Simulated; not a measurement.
FeAgO2: equation of state with LDA+U

Crystal: FeAgO2.

```
Ag Fe O
1.0
     1.51955    0.87731    6.19667
    -1.51955    0.87731    6.19667
     0.00000   -1.75463    6.19667
Ag Fe O
1 1 2
Direct
  0.00000 0.00000 0.00000
  0.50000 0.50000 0.50000
  0.88880 0.88880 0.88880
  0.11120 0.11120 0.11120
```

```yaml
Program: an electronic-structure code
Task: equation of state
Functional: LDA
Potentials_or_basis: built-in PAW
Cutoff: 420 eV
Density_cutoff: 1680 eV
k_mesh: 10 × 10 × 10
Occupations: fermi-dirac, width 0.02 eV
Spin: collinear spin, ferromagnetic start
Starting_moments: "[0.0, 3.0, 0.0, 0.0] μB"
Hubbard_terms: Ag d U = 5.3 eV, Fe d U = 4.5 eV
Hubbard_projectors: ortho-atomic (the default)
Double_counting: fll (the default)
```

```yaml
Equilibrium_volume: 12.11 Å³/atom
Bulk_modulus_at_fixed_shape_and_positions: 167 GPa
Pressure_derivative_of_the_bulk_modulus: 4.7
```

Energy against volume, from the lowest point:
| volume (Å³/atom) | energy (meV/atom) |
| --- | --- |
| 11.648 | 9.66 |
| 11.896 | 1.93 |
| 12.144 | 0.00 |
| 12.391 | 3.29 |
| 12.639 | 11.19 |
| 12.887 | 23.21 |
| 13.135 | 38.89 |

All runs of the series together: 2.6 min on 2 threads of Arm Neoverse V1, with other jobs on the host.

Caveat: the magnetic or orbital state may not be the lowest; the cell was scaled at fixed shape and fractional positions, which overstates the stiffness of a crystal with free parameters, most of all of layers and chains. The state reached can hang on the start; a lower one may exist.
